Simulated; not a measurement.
Input and command of a calculation (plane waves; scalar-relativistic PAW potentials unless the input names others):

```yaml
crystal:
  lattice:
    - [0.0, 3.9263348901, 3.9263348901]
    - [3.9263348901, 0.0, 3.9263348901]
    - [3.9263348901, 3.9263348901, 0.0]
  atoms:
    - { symbol: Na, position: [0.0, 0.0, 0.0] }
    - { symbol: Na, position: [0.25, 0.25, 0.25] }
    - { symbol: Au, position: [0.625, 0.625, 0.625] }
    - { symbol: Au, position: [0.125, 0.625, 0.625] }
    - { symbol: Au, position: [0.625, 0.625, 0.125] }
    - { symbol: Au, position: [0.625, 0.125, 0.625] }
basis:
  ecutwfc: "120 eV"
kpoints:
  mp_grid: { grid: [8, 8, 8] }
hamiltonian:
  xc: r2scan
scf:
  occupations: { method: gaussian, width: 0.1 }
  max_iter: 80
output:
  forces: true
  eigenvalues: true
  stress: true
```

```bash
dft run input.yaml --threads 2 --pin off --max-ram 5120MiB --backend cpu --events-out ev --progress --plain --runs-dir out
```

Abridged log:
```
Basis set: ecut = 120 eV, 339 PW (Γ), exchange–correlation on 80×80×80 points (64 copies of the dense FFT grid, shifted against one another)
Bands: 57, of which v1, the nominal top of the filled ones, is band 47 counted from 1 (46 counted from 0)
Symmetry: 48 space group operations
k-points: 29 of 512
SCF iter   1: F=—  HF=-55181.293880 eV  |F-HF|=—  |Δ(HF+E_count)|=         —  Δρ=6.05e-1  dr2=3.91e2  dr2_τ=4.95e1  ethr=1.77e-3  ⟨swp⟩=5.5  Hψ=5591  notcnv=0  defer=41
SCF iter   2: F=—  HF=-54992.864644 eV  |F-HF|=—  |Δ(HF+E_count)|=    1.88e2  Δρ=1.66e-1  dr2=2.46e1  dr2_τ=1.03e1  ethr=1.77e-3  ⟨swp⟩=3.6  Hψ=4368  notcnv=0  defer=90
SCF iter   3: F=—  HF=-54986.563192 eV  |F-HF|=—  |Δ(HF+E_count)|=    6.30e0  Δρ=2.65e-2  dr2=9.09e-1  dr2_τ=8.98e-2  ethr=1.77e-3  ⟨swp⟩=3.0  Hψ=3610  notcnv=0  defer=120
SCF iter   4: F=—  HF=-54986.366954 eV  |F-HF|=—  |Δ(HF+E_count)|=   1.96e-1  Δρ=3.35e-3  dr2=1.51e-2  dr2_τ=1.54e-3  ethr=9.67e-4  ⟨swp⟩=2.0  Hψ=2718  notcnv=0  defer=95
automatic band count: iteration 4 solves 56 bands in place of 57: the levels show a gap, and the empty bands left out lie too high to hold charge; the band table lists the bands solved (type scf.n_extra_bands for more)
SCF iter   5: F=—  HF=-54986.360977 eV  |F-HF|=—  |Δ(HF+E_count)|=   5.98e-3  Δρ=6.03e-4  dr2=2.98e-4  dr2_τ=5.74e-5  ethr=1.61e-5  ⟨swp⟩=2.0  Hψ=2199  notcnv=0  defer=66
automatic band count: iteration 5 solves 55 bands in place of 56: the levels show a gap, and the empty bands left out lie too high to hold charge; the band table lists the bands solved (type scf.n_extra_bands for more)
SCF iter   6: F=—  HF=-54986.360948 eV  |F-HF|=—  |Δ(HF+E_count)|=   2.89e-5  Δρ=4.94e-5  dr2=3.67e-6  dr2_τ=2.76e-7  ethr=3.17e-7  ⟨swp⟩=2.3  Hψ=2198  notcnv=0  defer=66
SCF iter   7: F=—  HF=-54986.360942 eV  |F-HF|=—  |Δ(HF+E_count)|=   6.06e-6  Δρ=4.53e-6  dr2=2.32e-8  dr2_τ=8.51e-10  ethr=1.06e-10  ⟨swp⟩=8.5  Hψ=6180  notcnv=0
SCF iter   8: F=-54986.360942 eV  HF=-54986.360942 eV  |F-HF|=3.64e-10  |Δ(HF+E_count)|=   4.74e-9  Δρ=4.20e-7  dr2=5.05e-10  dr2_τ=5.45e-12  ethr=2.47e-11  ⟨swp⟩=1.1  Hψ=4030  notcnv=0
Error: refused after 8 iterations: one_centre_occupation = 2.07e0 (threshold 2.00e0); read on the Na atom at site 1 (counted from 0), in its partial waves of l = 1. The loop had accepted its state. The figure is how many electrons the atom's PAW partial-wave expansion lays in one spin orbital inside its sphere. Of a state that the partial waves describe, at an atom whose sphere does not reach far into another's, it is at most what a level can hold: about one, and more with the corrected tetrahedra; the threshold leaves room over one. Most likely the run has filled a ghost state, a level that t ...
```

**Question.** Find the fault.

**Answer.** The fault is a cutoff far too low (basis.ecutwfc: 500 → "120 eV", the first being the value of the sound run). Setting it back cures it. The log, from which this was withheld above, says: «Warning: basis.ecutwfc = 120 eV is below the records' recommended 500 eV, and the density's cutoff is lower with it unless basis.ecutrho_ratio is high enough to keep the records' density cutoff: compare with a run at a higher cutoff» The SCF loop closed, but the program refused the state that it reached. A reference run on usual settings, whose relaxation ended at this geometry, converged, and the end of its own relaxation has pressure -0.05 GPa, largest force 0.000 eV/Å, no gap on the mesh.

It took 1.2 s on 2 threads of Intel(R) Xeon(R) Platinum 8559C (Emerald Rapids), on a shared host, peak memory 0.38 GiB.